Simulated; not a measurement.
## BaS4O13, one structure, two calculations

Cell: a computed structure from the Materials Project (it need not be an observed phase).

```cif
data_BaS4O13
_symmetry_space_group_name_H-M 'C2/c'
_symmetry_Int_Tables_number 15
_cell_length_a 9.2854
_cell_length_b 11.8341
_cell_length_c 9.5707
_cell_angle_alpha 90.000
_cell_angle_beta 98.137
_cell_angle_gamma 90.000
loop_
_atom_site_label
_atom_site_type_symbol
_atom_site_symmetry_multiplicity
_atom_site_Wyckoff_symbol
_atom_site_fract_x
_atom_site_fract_y
_atom_site_fract_z
Ba Ba 4 e 0.5000 0.3031 0.7500
S3 S 8 f 0.4037 0.8278 0.6172
S7 S 8 f 0.2432 0.0454 0.5765
O11 O 8 f 0.2851 0.7745 0.6692
O15 O 8 f 0.4978 0.7612 0.5462
O19 O 4 e 0.5000 0.8907 0.7500
O21 O 8 f 0.3599 0.9318 0.5286
O25 O 8 f 0.3433 0.1055 0.6764
O29 O 8 f 0.2113 0.0933 0.4389
O33 O 8 f 0.1289 0.9858 0.6295
```

One atom of each set is listed; the run and its k-mesh use a cell of 36 atoms with edges of 7.52, 7.52, 9.57 Å.

First run. Level of theory: DFT, PBE, plane waves and PAW, scalar-relativistic, 420 eV cutoff, Γ-centred 3×3×3 k-points, Fermi–Dirac smearing 0.02 eV.

| site | V_zz (10²¹ V/m²) | η |
| --- | --- | --- |
| Ba | 4.13 | 0.10 |
| S3 | -7.10 | 0.91 |
| S7 | 9.09 | 0.02 |
| O11 | 11.52 | 0.13 |
| O15 | 11.68 | 0.26 |
| O19 | 17.20 | 0.75 |
| O21 | 15.30 | 0.61 |
| O25 | 12.15 | 0.41 |
| O29 | 12.16 | 0.46 |
| O33 | 12.22 | 0.47 |

Second run. The same atoms and settings, except that the functional is r2SCAN and the cutoff is 500 eV.

Question: What does the second run give?

Answer: 

```tsv
site	V_zz	η	change of V_zz
Ba	4.33	0.11	+0.20
S3	-7.59	0.93	-0.49
S7	10.11	0.01	+1.02
O11	11.92	0.14	+0.40
O15	12.09	0.26	+0.41
O19	17.72	0.76	+0.52
O21	15.80	0.62	+0.50
O25	12.52	0.41	+0.37
O29	12.54	0.46	+0.38
O33	12.60	0.47	+0.38
```

The largest change of V_zz is on S7, from 9.09 to 10.11. In per cent, |V_zz| changes by +5 on Ba, +7 to +11 on S, +3 to +4 on O (all sites that start above 0.5).

Without spin–orbit coupling (the program notes it for Ba) the gradients can shift by some per cent, and by up to a factor of two, as the program warns.
For the first run: At this cell the PBE pressure is 7 GPa, so with PBE the cell would grow if it were relaxed. The entry's cell may itself be off. The largest force is 1.3 eV/Å, so the atoms aren't at the calculated equilibrium and relaxing them would move these values.
For the second run: The largest force is 0.4 eV/Å, so the atoms aren't at the calculated equilibrium and relaxing them would move these values.

Time and hardware: of two timed runs behind this (inputs of 36 atoms), the shorter took 95 s of wall time and the longer 2.7 min, on one thread of Arm Neoverse V2. Launch command: `dft run input.yaml --threads 1 --pin off --max-ram 2560MiB --backend cpu --events-out ev --progress --plain --runs-dir out`. The hosts were shared with other jobs. The program was a development build.
